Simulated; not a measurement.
# CaO with Mg replacing Ca: Gradients around a point defect

Defect: Mg replacing Ca, neutral cell, 54 atoms; a supercell of CaO (rock salt type, Fm-3m) built from a Materials Project structure (computed, not necessarily an observed phase), with all atoms left at the host's positions.

Space group Fm-3m (No. 225); a = 14.4213 Å.

| site | Wyckoff | site symmetry | x | y | z |
| --- | --- | --- | --- | --- | --- |
| Mg | 4a | m-3m | 0.0000 | 0.0000 | 0.0000 |
| Ca2 | 48h | m.m2 | 0.1667 | 0.1667 | 0.0000 |
| Ca5 | 32f | .3m | 0.3333 | 0.1667 | 0.1667 |
| Ca15 | 24e | 4m.m | 0.5000 | 0.5000 | 0.3333 |
| O28 | 32f | .3m | 0.1667 | 0.1667 | 0.1667 |
| O30 | 24e | 4m.m | 0.5000 | 0.5000 | 0.1667 |
| O32 | 48i | m.m2 | 0.5000 | 0.3333 | 0.3333 |
| O41 | 4b | m-3m | 0.5000 | 0.5000 | 0.5000 |

One atom of each set is listed; the run and its k-mesh use a cell of 54 atoms with edges of 10.20, 10.20, 10.20 Å.

Level of theory: DFT, PBE, plane waves and PAW, scalar-relativistic, 420 eV cutoff, Γ-centred 2×2×2 k-points, Fermi–Dirac smearing 0.01 eV.

Conventions: |V_zz| ≥ |V_yy| ≥ |V_xx|, η = (V_xx − V_yy)/V_zz, C_Q = eQV_zz/h.

Moments used: Q(25Mg) = 199.4 mb; Q(17O) = -25.58 mb; Q(43Ca) = -40.80 mb.

**Question.** List the sites by distance from the defect with their parameters.

**Answer.** The run is not spin-polarised.

```json
{"site": "Mg", "atoms alike": "1", "distance (Å)": "0.00", "V_zz (10²¹ V/m²)": "0.00", "η": "–", "C_Q (MHz)": "0"}
{"site": "O30", "atoms alike": "6", "distance (Å)": "2.40", "V_zz (10²¹ V/m²)": "2.45", "η": "0.00", "C_Q (MHz)": "-1.51"}
{"site": "Ca2", "atoms alike": "12", "distance (Å)": "3.40", "V_zz (10²¹ V/m²)": "0.10", "η": "0.94", "C_Q (MHz)": "-0.101"}
{"site": "O28", "atoms alike": "8", "distance (Å)": "4.16", "V_zz (10²¹ V/m²)": "-0.060", "η": "0.00", "C_Q (MHz)": "0.037"}
{"site": "Ca15", "atoms alike": "6", "distance (Å)": "4.81", "V_zz (10²¹ V/m²)": "0.25", "η": "0.00", "C_Q (MHz)": "-0.244"}
{"site": "O32", "atoms alike": "12", "distance (Å)": "5.37", "V_zz (10²¹ V/m²)": "-0.015", "η": "0.52", "C_Q (MHz)": "0.009"}
{"site": "Ca5", "atoms alike": "8", "distance (Å)": "5.89", "V_zz (10²¹ V/m²)": "-0.005", "η": "0.00", "C_Q (MHz)": "0.005"}
{"site": "O41", "atoms alike": "1", "distance (Å)": "7.21", "V_zz (10²¹ V/m²)": "0.00", "η": "–", "C_Q (MHz)": "0"}
```

In the pure host every site is cubic and has no gradient, so all of these come from the defect and its images; values under about 0.05 can also be numerical noise.

The impurity has 6 O at 2.40 Å.

The defect repeats with the cell of 54 atoms, so it feels its images. O32, Ca5 and O41 lie about as near to a second image as to the first, so V_zz and η there (zeros too) aren't those beside a lone defect. The neighbours have not yet relaxed around the defect (largest force 0.60 eV/Å), and relaxing can change the values around it severalfold. Where η is near 1 the sign of V_zz means little.

The run took 64 s of wall time (64 s of CPU time) and 1.5 GiB at its peak, on 1 thread of Intel Xeon Platinum 8488C (Sapphire Rapids) (x86_64; 48 cores open to the job, memory cap 3.0 GiB, no GPU), a shared host with a load of 0.8 a core.
